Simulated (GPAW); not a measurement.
Here is a GPAW 26.7.0 calculation.

The input run.py:

```python
from ase import Atoms
from ase.calculators.mixing import SumCalculator
from ase.filters import FrechetCellFilter
from ase.io import write
from ase.optimize import BFGS
from dftd3.ase import DFTD3
from gpaw import GPAW, PW, setup_paths

setup_paths.insert(0, '.')

atoms = Atoms(['W'],
              cell=[[-1.582345, 1.582345, 1.582345],
                    [1.582345, -1.582345, 1.582345],
                    [1.582345, 1.582345, -1.582345]],
              scaled_positions=[[0.0, 0.0, 0.0]],
              pbc=True)

calc = GPAW(mode=PW(600),
            xc='PBEsol',
            kpts={'size': (12, 12, 12), 'gamma': True},
            occupations={'name': 'fermi-dirac', 'width': 0.05},
            nbands=16,
            convergence={'density': 1e-05, 'forces': 0.0001},
            maxiter=150,
            txt='gpaw.txt')
atoms.calc = SumCalculator([calc, DFTD3(damping='d3bj', params_tweaks=dict(method='pbesol', atm=True))])
opt = BFGS(FrechetCellFilter(atoms), trajectory='relax.traj', logfile='-')
done = opt.run(fmax=0.02, steps=60)
calc.write('gs.gpw')
write('result.traj', atoms)
print('Converged:', done)
print('Cell:', atoms.cell.cellpar().round(4))
print('Volume:', round(atoms.get_volume(), 4))
print(atoms.get_scaled_positions().round(5))
```

Potentials or basis: PAW data sets generated in the run's folder for this functional, pw.

The run is started by

```console
$ gpaw-setup -f PBEsol W
$ OMP_NUM_THREADS=1 python run.py
```

Task: Predict the relaxed cell.

Result: a = 2.714 Å, b = 2.714 Å, c = 2.714 Å, α = 109.47°, β = 109.47°, γ = 109.47°.

Task: Estimate the relaxed volume.

Result: 15.39 Å³/atom.

Task: Estimate the space group after relaxing (to 0.05 Å).

Result: Im-3m (No. 229).

Task: Estimate the dispersion energy per atom.

Result: -0.685 eV.

The path:
| step | energy change (eV) | largest force (eV/Å) | pressure (GPa) | volume (Å³) |
| --- | --- | --- | --- | --- |
| 1 | 0.0000 | 0.0000 | -9.31 | 15.85 |
| 2 | -0.0120 | 0.0000 | 3.27 | 15.23 |
| 3 | -0.0135 | 0.0000 | -0.08 | 15.39 |

Caveat: the real-space grid changes only in steps as the cell moves; pairwise dispersion overbinds metals, which lowers pressure and volume. The run has no spin-orbit coupling, so splittings on W are missing.

Run time: a run of the GPAW calculation behind this took 27 s of wall time on one thread of Arm Neoverse V2. The host was shared, so the time is rough.
